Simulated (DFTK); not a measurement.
SiC (Moissanite 3C):

```
Si C
1.0
     0.00000    2.17900    2.17900
     2.17900    0.00000    2.17900
     2.17900    2.17900    0.00000
Si C
1 1
Direct
  0.00000 0.00000 0.00000
  0.75000 0.75000 0.75000
```

Base run:

- Program: DFTK 0.8.2
- Functional: r2SCAN
- Potentials or basis: SG15 1.2 (PBE)
- Cutoff: 1225 eV
- k mesh: 10 × 10 × 10
- Occupations: fermi-dirac, width 0.05 eV
- Spin: no spin polarisation

Its results: band gap on the k mesh 1.72 eV, indirect (least direct gap 5.08 eV); pressure 1.2 GPa.

**Question.** After a change of settings the same cell gave: band gap on the k mesh 1.21 eV, indirect (least direct gap 4.40 eV); pressure 2.7 GPa. Which change was it?
A. functional from r2SCAN to BLYP
B. functional from r2SCAN to AM05
C. functional from r2SCAN to PBEsol; potentials or basis from SG15 1.2 (PBE) to dojo.nc.sr.pbesol.v0_4_1.standard.upf (PBEsol); cutoff from 1225 eV to 1116 eV
D. functional from r2SCAN to TASK

**Answer.** B.

r2SCAN gives the wider gap, since meta-GGAs in the generalised Kohn-Sham scheme recover part of the derivative discontinuity.

Caveats: the potentials were made for another functional, which shifts forces and pressure.

Timing: 11 timed runs behind this (inputs of 2 atoms) needed 69 s to 3.2 min of wall time each (median 81 s), on one thread of AMD EPYC 9R45 (Zen 5) or Intel Xeon 6975P-C (Granite Rapids). Among them: PBE single point, 72 s; AM05 single point, 78 s; r2SCAN single point, 2.7 min; TASK single point, 3.2 min. Each time covers all that its run computed. The hosts were shared with other jobs.
